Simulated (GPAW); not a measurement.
# CdTe in GPAW: the effect of target pressure

CdTe:

```
Te Cd
1.0
     0.00000    3.20500    3.20500
     3.20500    0.00000    3.20500
     3.20500    3.20500    0.00000
Te Cd
1 1
Cartesian
  4.8075 4.8075 4.8075
  0.0000 0.0000 0.0000
```

Alike in all runs:

```yaml
Program: GPAW 26.7.0
Task: relaxation of cell and atoms
Functional: PBEsol
Potentials_or_basis: PAW data sets generated in the run's folder for this functional
Cutoff: 600 eV
Basis: pw
k_mesh: 7 × 7 × 7
Occupations: fermi-dirac, width 0.05 eV
Spin: no spin polarisation
```

Each run relaxes the cell or the atoms first.

```csv
target pressure,target pressure,relaxed volume (Å³/atom),gap on the mesh (eV)
0 GPa,-,33.83,0.68
2 GPa,2 GPa,32.43,0.80
5 GPa,5 GPa,30.80,0.95
10 GPa,10 GPa,?,?
20 GPa,20 GPa,26.18,1.43
30 GPa,30 GPa,24.43,1.59
```

Task: What does the run with target pressure 10 GPa give?

Result: Relaxed volume 28.81 Å³/atom; gap on the mesh 1.16 eV.

Worked out: In Murnaghan's law V^(-B') rises as a straight line in P. The other rows fit best with B' = 4.1, V0 = 33.82 Å³/atom and B0 = 44 GPa, which gives 28.81 Å³/atom at 10 GPa, against the run's 28.81. A parabola through the other rows of the gap on the mesh, of slope 0.0374 eV per GPa there, gives 1.14 eV, against the run's 1.16.

Caveats: the real-space grid changes only in steps as the cell moves; spin-orbit coupling is left out, which moves the levels of the heavy elements; the volume moved by over 15 % at a fixed basis, so the end points are rough (some runs); an odd mesh through Γ misses points on the zone boundary, where band edges often lie (some runs).

Cost: 6 timed runs behind this (PBEsol cell relaxation; inputs of 2 atoms) took 41 to 59 s of wall time each (median 56 s), on one thread of Arm Neoverse V2. The hosts were shared with other jobs.
